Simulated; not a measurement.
# NaCuTe: consecutive steps of a trajectory

The calculation used an electronic-structure code, DFT PBE, scalar-relativistic, plane waves, PAW. The runs took a 420 eV cutoff, a shifted (0.5, 0.5, 0.5 steps) 2×2×2 mesh and Fermi–Dirac smearing (0.069 eV). The mesh is coarse. No spin polarisation.

18 atoms, starting at 1.02 times the perfect crystal's volume (space group P4/nmm, the cell as given, not relaxed at this level); Nosé–Hoover thermostat at 800 K, fixed cell; 30 steps of 3 fs. The run is short and not equilibrated.

Positions in Å, velocities in 0.01 Å/fs, forces in eV/Å; dE is the potential energy from the first frame shown.

```xyz
18
Lattice="-4.4090 4.4090 0.0000 0.0000 0.0000 -7.1571 -4.4090 -8.8180 0.0000" Properties=species:S:1:pos:R:3:v100:R:3:forces:R:3 pbc="T T T" time_fs=30.00 dE_eV=0.0000 T_K=514
Na   -2.2784   -4.6366   -5.8987   -0.1435   -0.5860    0.2660    0.2583    0.4260   -0.0074
Na   -2.0634   -0.2036   -6.0422    0.3433   -0.4654   -0.1294   -0.3049    0.4882    0.1724
Na   -6.5803   -4.5259   -6.1352    0.1123   -0.3574   -0.3656    0.0006    0.0692    0.3698
Na   -4.2807   -2.4927   -1.0917    0.3574   -0.8172    0.2005   -0.1667    0.3282   -0.1959
Na   -4.5303    2.1690   -1.0204   -0.3263   -0.1257    0.3851    0.1832   -0.0161   -0.3312
Na   -4.1411   -6.6339   -1.3680    0.7003   -0.0698   -0.6000   -0.4531    0.0134    0.0755
Cu   -4.5355   -4.3610   -3.5528   -0.3910    0.1673    0.0608    0.2128    0.0438   -0.1881
Cu   -4.4710    0.1233   -3.5359   -0.1705    0.3984    0.1265    0.2543   -0.0808   -0.1146
Cu   -0.0183    0.0570   -3.7190   -0.0788    0.2026   -0.4246   -0.0944    0.0816    0.2821
Cu   -2.3293   -2.2386   -3.6740   -0.3870   -0.1105   -0.2721    0.2281    0.0121    0.3326
Cu   -2.2372    2.3731   -3.4828   -0.1036    0.4577    0.2517    0.0225   -0.7621   -0.5113
Cu   -6.4447   -2.2238   -3.5232    0.5617   -0.0723    0.1707   -0.0063   -0.0435   -0.0758
Te   -2.1180   -4.3906   -1.9733    0.2642    0.0292    0.0156   -0.3242   -0.4100   -0.1168
Te   -2.2795   -0.0879   -1.9180   -0.2294   -0.2652    0.1630    0.2477    0.3343   -0.5778
Te   -6.6410   -4.4687   -2.0177   -0.0884   -0.1719   -0.0976    0.0358    0.4537    0.4046
Te   -4.3812   -2.1781   -5.1954    0.0778    0.0763   -0.0609   -0.2220   -0.1511    0.0041
Te   -4.4605    2.2685   -5.1255   -0.1368    0.1700    0.1763    0.4549   -0.5581    0.0953
Te   -4.3396   -6.5850   -5.2180    0.2083    0.0784   -0.1092   -0.3266   -0.2286    0.3826
18
Lattice="-4.4090 4.4090 0.0000 0.0000 0.0000 -7.1571 -4.4090 -8.8180 0.0000" Properties=species:S:1:pos:R:3:v100:R:3:forces:R:3 pbc="T T T" time_fs=33.00 dE_eV=0.1035 T_K=468
Na   -2.2823   -4.6534   -5.8907   -0.1093   -0.5304    0.2642    0.2870    0.4702   -0.0263
Na   -2.0537   -0.2167   -6.0457    0.3036   -0.4022   -0.1085   -0.3333    0.5253    0.1632
Na   -6.5770   -4.5365   -6.1455    0.1124   -0.3489   -0.3186   -0.0007    0.0731    0.3838
Na   -4.2703   -2.5166   -1.0861    0.3359   -0.7754    0.1764   -0.1824    0.3529   -0.1904
Na   -4.5398    2.1652   -1.0094   -0.3028   -0.1278    0.3434    0.1986   -0.0158   -0.3403
Na   -4.1209   -6.6360   -1.3859    0.6418   -0.0677   -0.5899   -0.4918    0.0218    0.0979
Cu   -4.5471   -4.3560   -3.5511   -0.3813    0.1696    0.0518    0.2364    0.0456   -0.2136
Cu   -4.4759    0.1352   -3.5322   -0.1585    0.3951    0.1212    0.2850   -0.0862   -0.1290
Cu   -0.0207    0.0632   -3.7316   -0.0833    0.2067   -0.4118   -0.0959    0.0887    0.3064
Cu   -2.3408   -2.2419   -3.6819   -0.3763   -0.1102   -0.2564    0.2644    0.0091    0.3752
Cu   -2.2403    2.3863   -3.4756   -0.1028    0.4212    0.2270    0.0203   -0.8661   -0.5876
Cu   -6.4279   -2.2260   -3.5182    0.5622   -0.0744    0.1674   -0.0058   -0.0436   -0.0764
Te   -2.1102   -4.3899   -1.9729    0.2568    0.0195    0.0130   -0.3562   -0.4445   -0.1076
Te   -2.2863   -0.0958   -1.9133   -0.2240   -0.2578    0.1498    0.2617    0.3508   -0.5999
Te   -6.6436   -4.4737   -2.0205   -0.0877   -0.1609   -0.0876    0.0357    0.5330    0.4894
Te   -4.3789   -2.1759   -5.1972    0.0725    0.0729   -0.0612   -0.2514   -0.1627   -0.0290
Te   -4.4644    2.2734   -5.1201   -0.1263    0.1571    0.1786    0.4929   -0.6008    0.0872
Te   -4.3335   -6.5827   -5.2211    0.2008    0.0731   -0.1005   -0.3643   -0.2508    0.3969
18
Lattice="-4.4090 4.4090 0.0000 0.0000 0.0000 -7.1571 -4.4090 -8.8180 0.0000" Properties=species:S:1:pos:R:3:v100:R:3:forces:R:3 pbc="T T T" time_fs=36.00 dE_eV=0.2067 T_K=423
Na   -2.2850   -4.6684   -5.8828   -0.0717   -0.4694    0.2602    0.3138    0.5120   -0.0445
Na   -2.0452   -0.2278   -6.0487    0.2605   -0.3347   -0.0887   -0.3591    0.5583    0.1534
Na   -6.5736   -4.5469   -6.1544    0.1124   -0.3401   -0.2701   -0.0024    0.0770    0.3952
Na   -4.2606   -2.5393   -1.0812    0.3126   -0.7309    0.1532   -0.1976    0.3759   -0.1835
Na   -4.5485    2.1614   -0.9998   -0.2774   -0.1300    0.3007    0.2130   -0.0144   -0.3466
Na   -4.1026   -6.6380   -1.4034    0.5786   -0.0645   -0.5773   -0.5280    0.0311    0.1195
Cu   -4.5584   -4.3509   -3.5497   -0.3707    0.1720    0.0416    0.2602    0.0463   -0.2387
Cu   -4.4805    0.1470   -3.5287   -0.1451    0.3918    0.1152    0.3156   -0.0917   -0.1430
Cu   -0.0233    0.0694   -3.7437   -0.0878    0.2113   -0.3980   -0.0969    0.0941    0.3300
Cu   -2.3519   -2.2452   -3.6893   -0.3641   -0.1101   -0.2387    0.3023    0.0055    0.4182
Cu   -2.2433    2.3983   -3.4692   -0.1021    0.3801    0.1989    0.0182   -0.9693   -0.6638
Cu   -6.4110   -2.2283   -3.5132    0.5630   -0.0765    0.1643   -0.0066   -0.0425   -0.0756
Te   -2.1026   -4.3894   -1.9725    0.2488    0.0091    0.0107   -0.3882   -0.4774   -0.0974
Te   -2.2929   -0.1034   -1.9090   -0.2183   -0.2501    0.1362    0.2748    0.3650   -0.6183
Te   -6.6462   -4.4784   -2.0229   -0.0871   -0.1482   -0.0757    0.0352    0.6120    0.5750
Te   -4.3768   -2.1737   -5.1990    0.0666    0.0692   -0.0624   -0.2804   -0.1736   -0.0650
Te   -4.4680    2.2780   -5.1147   -0.1149    0.1433    0.1808    0.5269   -0.6382    0.0761
Te   -4.3276   -6.5806   -5.2240    0.1924    0.0673   -0.0915   -0.4008   -0.2702    0.4090
18
Lattice="-4.4090 4.4090 0.0000 0.0000 0.0000 -7.1571 -4.4090 -8.8180 0.0000" Properties=species:S:1:pos:R:3:v100:R:3:forces:R:3 pbc="T T T" time_fs=39.00 dE_eV=0.3069 T_K=379
Na   -2.2866   -4.6815   -5.8751   -0.0308   -0.4035    0.2541    0.3376    0.5504   -0.0617
Na   -2.0381   -0.2367   -6.0511    0.2144   -0.2633   -0.0702   -0.3816    0.5866    0.1436
Na   -6.5702   -4.5569   -6.1617    0.1123   -0.3309   -0.2203   -0.0044    0.0811    0.4037
Na   -4.2515   -2.5605   -1.0769    0.2874   -0.6838    0.1309   -0.2121    0.3969   -0.1753
Na   -4.5564    2.1574   -0.9914   -0.2503   -0.1319    0.2575    0.2263   -0.0118   -0.3501
Na   -4.0862   -6.6398   -1.4205    0.5113   -0.0601   -0.5622   -0.5613    0.0411    0.1400
Cu   -4.5694   -4.3457   -3.5486   -0.3591    0.1744    0.0302    0.2838    0.0454   -0.2631
Cu   -4.4846    0.1587   -3.5253   -0.1303    0.3883    0.1086    0.3459   -0.0975   -0.1561
Cu   -0.0260    0.0758   -3.7554   -0.0924    0.2161   -0.3833   -0.0973    0.0976    0.3531
Cu   -2.3626   -2.2485   -3.6962   -0.3502   -0.1102   -0.2192    0.3411    0.0016    0.4609
Cu   -2.2464    2.4091   -3.4637   -0.1016    0.3345    0.1674    0.0163   -1.0685   -0.7370
Cu   -6.3941   -2.2306   -3.5083    0.5639   -0.0786    0.1612   -0.0089   -0.0400   -0.0734
Te   -2.0953   -4.3893   -1.9722    0.2402   -0.0021    0.0087   -0.4200   -0.5087   -0.0866
Te   -2.2994   -0.1108   -1.9051   -0.2124   -0.2423    0.1223    0.2874    0.3772   -0.6333
Te   -6.6488   -4.4826   -2.0250   -0.0865   -0.1338   -0.0618    0.0343    0.6874    0.6585
Te   -4.3749   -2.1717   -5.2009    0.0601    0.0653   -0.0645   -0.3081   -0.1836   -0.1033
Te   -4.4713    2.2820   -5.1093   -0.1029    0.1288    0.1828    0.5561   -0.6694    0.0616
Te   -4.3219   -6.5787   -5.2266    0.1834    0.0611   -0.0823   -0.4351   -0.2860    0.4185
18
Lattice="-4.4090 4.4090 0.0000 0.0000 0.0000 -7.1571 -4.4090 -8.8180 0.0000" Properties=species:S:1:pos:R:3:v100:R:3:forces:R:3 pbc="T T T" time_fs=42.00 dE_eV=0.4015 T_K=338
Na   -2.2869   -4.6926   -5.8676    0.0129   -0.3331    0.2461    0.3573    0.5844   -0.0773
Na   -2.0323   -0.2435   -6.0529    0.1657   -0.1886   -0.0528   -0.4001    0.6096    0.1344
Na   -6.5669   -4.5667   -6.1676    0.1119   -0.3213   -0.1697   -0.0067    0.0854    0.4094
Na   -4.2433   -2.5803   -1.0733    0.2606   -0.6345    0.1097   -0.2255    0.4158   -0.1662
Na   -4.5635    2.1534   -0.9843   -0.2217   -0.1335    0.2140    0.2384   -0.0080   -0.3507
Na   -4.0719   -6.6416   -1.4371    0.4400   -0.0544   -0.5449   -0.5914    0.0515    0.1592
Cu   -4.5800   -4.3404   -3.5479   -0.3466    0.1769    0.0178    0.3070    0.0428   -0.2863
Cu   -4.4883    0.1703   -3.5222   -0.1142    0.3848    0.1015    0.3753   -0.1037   -0.1680
Cu   -0.0288    0.0824   -3.7667   -0.0971    0.2212   -0.3677   -0.0974    0.0986    0.3754
Cu   -2.3729   -2.2518   -3.7025   -0.3347   -0.1105   -0.1978    0.3801   -0.0026    0.5027
Cu   -2.2494    2.4184   -3.4592   -0.1011    0.2846    0.1327    0.0149   -1.1596   -0.8043
Cu   -6.3772   -2.2330   -3.5035    0.5649   -0.0805    0.1584   -0.0131   -0.0359   -0.0694
Te   -2.0882   -4.3896   -1.9720    0.2309   -0.0140    0.0069   -0.4517   -0.5381   -0.0752
Te   -2.3057   -0.1179   -1.9016   -0.2063   -0.2342    0.1082    0.2996    0.3874   -0.6451
Te   -6.6514   -4.4864   -2.0266   -0.0860   -0.1178   -0.0462    0.0334    0.7554    0.7365
Te   -4.3732   -2.1698   -5.2029    0.0529    0.0612   -0.0674   -0.3338   -0.1928   -0.1433
Te   -4.4742    2.2857   -5.1038   -0.0902    0.1137    0.1844    0.5797   -0.6932    0.0432
Te   -4.3166   -6.5770   -5.2290    0.1736    0.0547   -0.0730   -0.4660   -0.2969    0.4252
18
Lattice="-4.4090 4.4090 0.0000 0.0000 0.0000 -7.1571 -4.4090 -8.8180 0.0000" Properties=species:S:1:pos:R:3:v100:R:3:forces:R:3 pbc="T T T" time_fs=45.00 dE_eV=0.4875 T_K=301
Na   -2.2858   -4.7015   -5.8603    0.0590   -0.2587    0.2363    0.3720    0.6128   -0.0910
Na   -2.0281   -0.2481   -6.0542    0.1149   -0.1112   -0.0366   -0.4137    0.6267    0.1264
Na   -6.5635   -4.5762   -6.1719    0.1112   -0.3113   -0.1184   -0.0093    0.0901    0.4121
Na   -4.2359   -2.5986   -1.0703    0.2323   -0.5831    0.0897   -0.2376    0.4323   -0.1566
Na   -4.5697    2.1494   -0.9786   -0.1917   -0.1346    0.1706    0.2491   -0.0029   -0.3486
Na   -4.0598   -6.6431   -1.4532    0.3652   -0.0475   -0.5255   -0.6178    0.0620    0.1766
Cu   -4.5902   -4.3351   -3.5475   -0.3333    0.1794    0.0043    0.3294    0.0381   -0.3078
Cu   -4.4915    0.1818   -3.5192   -0.0968    0.3812    0.0940    0.4034   -0.1107   -0.1780
Cu   -0.0318    0.0891   -3.7775   -0.1019    0.2264   -0.3513   -0.0973    0.0966    0.3972
Cu   -2.3827   -2.2551   -3.7081   -0.3176   -0.1111   -0.1746    0.4183   -0.0069    0.5428
Cu   -2.2525    2.4262   -3.4557   -0.1008    0.2309    0.0951    0.0142   -1.2385   -0.8624
Cu   -6.3602   -2.2355   -3.4988    0.5660   -0.0823    0.1559   -0.0198   -0.0302   -0.0638
Te   -2.0814   -4.3902   -1.9718    0.2211   -0.0266    0.0053   -0.4830   -0.5653   -0.0635
Te   -2.3118   -0.1248   -1.8986   -0.2000   -0.2261    0.0938    0.3117    0.3958   -0.6538
Te   -6.6540   -4.4897   -2.0278   -0.0855   -0.1003   -0.0288    0.0327    0.8119    0.8054
Te   -4.3717   -2.1680   -5.2050    0.0453    0.0569   -0.0714   -0.3564   -0.2012   -0.1840
Te   -4.4767    2.2889   -5.0982   -0.0772    0.0981    0.1858    0.5970   -0.7087    0.0203
Te   -4.3115   -6.5754   -5.2310    0.1633    0.0480   -0.0635   -0.4926   -0.3021    0.4288
18
Lattice="-4.4090 4.4090 0.0000 0.0000 0.0000 -7.1571 -4.4090 -8.8180 0.0000" Properties=species:S:1:pos:R:3:v100:R:3:forces:R:3 pbc="T T T" time_fs=48.00 dE_eV=0.5625 T_K=269
Na   -2.2833   -4.7081   -5.8534    0.1067   -0.1810    0.2250    0.3805    0.6348   -0.1024
Na   -2.0254   -0.2502   -6.0551    0.0626   -0.0319   -0.0212   -0.4221    0.6374    0.1201
Na   -6.5602   -4.5854   -6.1747    0.1103   -0.3008   -0.0669   -0.0122    0.0952    0.4119
Na   -4.2294   -2.6153   -1.0679    0.2026   -0.5299    0.0710   -0.2483    0.4463   -0.1467
Na   -4.5750    2.1454   -0.9741   -0.1604   -0.1351    0.1276    0.2583    0.0036   -0.3438
Na   -4.0500   -6.6444   -1.4687    0.2873   -0.0392   -0.5043   -0.6402    0.0725    0.1921
Cu   -4.6000   -4.3296   -3.5476   -0.3190    0.1816   -0.0102    0.3508    0.0310   -0.3272
Cu   -4.4941    0.1932   -3.5165   -0.0782    0.3774    0.0860    0.4297   -0.1185   -0.1858
Cu   -0.0350    0.0960   -3.7878   -0.1067    0.2315   -0.3341   -0.0973    0.0915    0.4182
Cu   -2.3920   -2.2585   -3.7130   -0.2989   -0.1119   -0.1497    0.4547   -0.0112    0.5804
Cu   -2.2555    2.4323   -3.4535   -0.1005    0.1738    0.0551    0.0144   -1.3013   -0.9081
Cu   -6.3432   -2.2379   -3.4941    0.5671   -0.0838    0.1538   -0.0293   -0.0226   -0.0563
Te   -2.0750   -4.3912   -1.9717    0.2106   -0.0398    0.0040   -0.5137   -0.5901   -0.0517
Te   -2.3177   -0.1315   -1.8960   -0.1936   -0.2179    0.0792    0.3237    0.4027   -0.6599
Te   -6.6565   -4.4924   -2.0284   -0.0851   -0.0818   -0.0100    0.0323    0.8533    0.8620
Te   -4.3705   -2.1664   -5.2072    0.0371    0.0525   -0.0763   -0.3749   -0.2089   -0.2246
Te   -4.4789    2.2916   -5.0926   -0.0638    0.0823    0.1867    0.6075   -0.7150   -0.0072
Te   -4.3068   -6.5741   -5.2328    0.1525    0.0414   -0.0540   -0.5139   -0.3005    0.4291
```

Q: What is the next frame?

A:
```xyz
18
Lattice="-4.4090 4.4090 0.0000 0.0000 0.0000 -7.1571 -4.4090 -8.8180 0.0000" Properties=species:S:1:pos:R:3:v100:R:3:forces:R:3 pbc="T T T" time_fs=51.00 dE_eV=0.6243 T_K=243
Na   -2.2794   -4.7124   -5.8468    0.1553   -0.1008    0.2125    0.3821    0.6496   -0.1113
Na   -2.0244   -0.2500   -6.0555    0.0094    0.0486   -0.0064   -0.4250    0.6415    0.1158
Na   -6.5569   -4.5943   -6.1759    0.1091   -0.2898   -0.0154   -0.0154    0.1009    0.4088
Na   -4.2237   -2.6304   -1.0661    0.1716   -0.4753    0.0534   -0.2571    0.4577   -0.1370
Na   -4.5794    2.1413   -0.9709   -0.1281   -0.1348    0.0852    0.2660    0.0113   -0.3365
Na   -4.0426   -6.6455   -1.4835    0.2067   -0.0295   -0.4815   -0.6582    0.0826    0.2056
Cu   -4.6093   -4.3242   -3.5481   -0.3040    0.1837   -0.0256    0.3706    0.0214   -0.3441
Cu   -4.4962    0.2045   -3.5141   -0.0584    0.3735    0.0778    0.4538   -0.1276   -0.1908
Cu   -0.0382    0.1030   -3.7976   -0.1117    0.2366   -0.3161   -0.0975    0.0827    0.4384
Cu   -2.4007   -2.2619   -3.7171   -0.2788   -0.1130   -0.1231    0.4884   -0.0155    0.6147
Cu   -2.2585    2.4366   -3.4524   -0.1003    0.1142    0.0132    0.0157   -1.3445   -0.9386
Cu   -6.3262   -2.2405   -3.4896    0.5681   -0.0850    0.1521   -0.0418   -0.0132   -0.0468
Te   -2.0688   -4.3926   -1.9716    0.1996   -0.0536    0.0030   -0.5436   -0.6122   -0.0401
Te   -2.3234   -0.1379   -1.8939   -0.1870   -0.2097    0.0645    0.3359    0.4081   -0.6633
Te   -6.6591   -4.4946   -2.0284   -0.0847   -0.0625    0.0101    0.0326    0.8763    0.9030
Te   -4.3695   -2.1649   -5.2096    0.0286    0.0479   -0.0822   -0.3882   -0.2159   -0.2640
Te   -4.4806    2.2938   -5.0870   -0.0502    0.0665    0.1870    0.6109   -0.7116   -0.0396
Te   -4.3024   -6.5729   -5.2342    0.1413    0.0348   -0.0445   -0.5292   -0.2915    0.4259
```

Cost: 1 run of about 5.9 core-minutes (earlier runs that led there not counted), on Intel Xeon 6975P-C (Granite Rapids) (shared hosts).